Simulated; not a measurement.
# CoN: the cost of one run

Computed with an electronic-structure code (DFT PBE, scalar-relativistic, plane waves, PAW, unless a step's input says otherwise).

56 further runs of the same task are left out: 1 that didn't finish, 55 set aside as unsound or not needed.

### 1 The starting structure

Symmetry: F-43m, No. 216, cubic system. Conventional cell: a = 4.248 Å, b = 4.248 Å, c = 4.248 Å, α = 90.00°, β = 90.00°, γ = 90.00°. Around Co (site symmetry -43m) lie 4 N at 1.84 Å. N (site symmetry -43m) is surrounded by 4 Co at 1.84 Å.

As a file:

```
CELL_PARAMETERS angstrom
0.00000 2.12390 2.12390
2.12390 0.00000 2.12390
2.12390 2.12390 0.00000
ATOMIC_POSITIONS crystal
Co 0.00000 0.00000 0.00000
N 0.25000 0.25000 0.25000
```

It goes back to an entry of the Materials Project, which need not be the stable form.

It is the result of an earlier relaxation at this level (volume 9.58 Å³/atom; gap on the mesh: none (metal)).

### 2 The scan

The energy is mapped over volume and a fixed ferromagnetic moment.

- volume per atom: 9 values from 7.86 to 11.30 Å³
- total spin moment of the cell, held fixed: 11 values from 0.00 to 2.20 μB

Nothing else is relaxed (shape and fractional coordinates fixed). Points are written as (first, second).

### 3 Point (7.86 Å³, 1.76 μB)

input.yaml reads:

```yaml
crystal:
  lattice:
    - [0.0, 1.9879272712, 1.9879272712]
    - [1.9879272712, 0.0, 1.9879272712]
    - [1.9879272712, 1.9879272712, 0.0]
  atoms:
    - { symbol: Co, position: [0.0, 0.0, 0.0], spin: 1.76 }
    - { symbol: "N", position: [0.25, 0.25, 0.25] }
basis:
  ecutwfc: 520.0
kpoints:
  mp_grid: { grid: [20, 20, 20] }
hamiltonian:
  xc: pbe
scf:
  occupations: { method: gaussian, width: 0.15 }
  lower_state_search: "off"
output:
  forces: true
  stress: true
  eigenvalues: true
  populations: true
magnetization:
  spin_polarized: true
  initial_magnetization: 1.76
  spin_locking: { lock_magnetization: hard }
```

Run with:

```bash
$ dft run input.yaml --threads 2 --pin off --max-ram 4096MiB --backend cpu --events-out ev --progress --plain --runs-dir out
```

**Question.** How long does this run take on 2 threads of Arm Neoverse V1, shared host, and how much memory does it need?

About 15 s, with a peak of 0.46 GiB.
